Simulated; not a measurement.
MnRh (P4/mmm); free moments from the typed start.

```
Mn Rh
1.0
     2.77893    0.00000    0.00000
     0.00000    2.77893    0.00000
     0.00000    0.00000    3.56000
Mn Rh
1 1
Direct
  0.00000 0.00000 0.00000
  0.50000 0.50000 0.50000
```

The reference geometry is a structure as deposited in COD; nothing is relaxed.

Functional, mesh and filling: PBE, 12×12×9 k mesh, Fermi–Dirac smearing of 0.05 eV. PAW means the program on its default frozen-core files. Site moments are integrated in spheres about the atoms. Start moments (μB): Mn1 4.

The self-consistent cycle went as follows.

```tsv
iteration	Harris–Foulkes energy less the last (meV)	density residual (eV)	M (μB)	∫|m| (μB)
1	-1319.924	1.7e+01	2.7382	3.0883
2	-323.781	3.1e+00	3.4973	3.6159
3	39.521	9.5e-02	3.5438	3.6773
4	29.403	1.4e-02	3.5576	3.6827
5	14.905	1.6e-02	3.5656	3.6865
6	2.765	1.0e-01	3.4803	3.6237
7	8.605	2.9e-02	3.5539	3.6760
8	9.276	3.3e-04	3.5270	3.6557
9	4.685	2.0e-03	3.5057	3.6354
10	0.173	1.4e-04	3.4462	3.5861
11	0.040	2.2e-04	3.4358	3.5750
12	-0.001	4.4e-06	3.4375	3.5731
13	0.000	4.4e-07	3.4360	3.5712
14	0.000	2.5e-07	3.4356	3.5710
15	0.000	3.5e-09	3.4356	3.5710
```

Site moments (μB): Mn1 3.25, Rh2 0.11. Cell moment 3.44 μB.

The runs typed with the search for lower states off end where their start leads. None of this fixes the real material's magnetic order: only patterns that fit the cell were computed, at zero temperature, with a functional that can overstate moments.

Time and hardware: the run behind this (2 atoms in its input) needed 16 s (wall time) on one thread of Arm Neoverse V1, with a peak memory of 0.4 GiB. The command was `dft run input.yaml --threads 1 --pin off --max-ram 3072MiB --backend cpu --events-out ev --progress --plain --runs-dir out`. The host was shared, so the time is rough. The program was a development build.
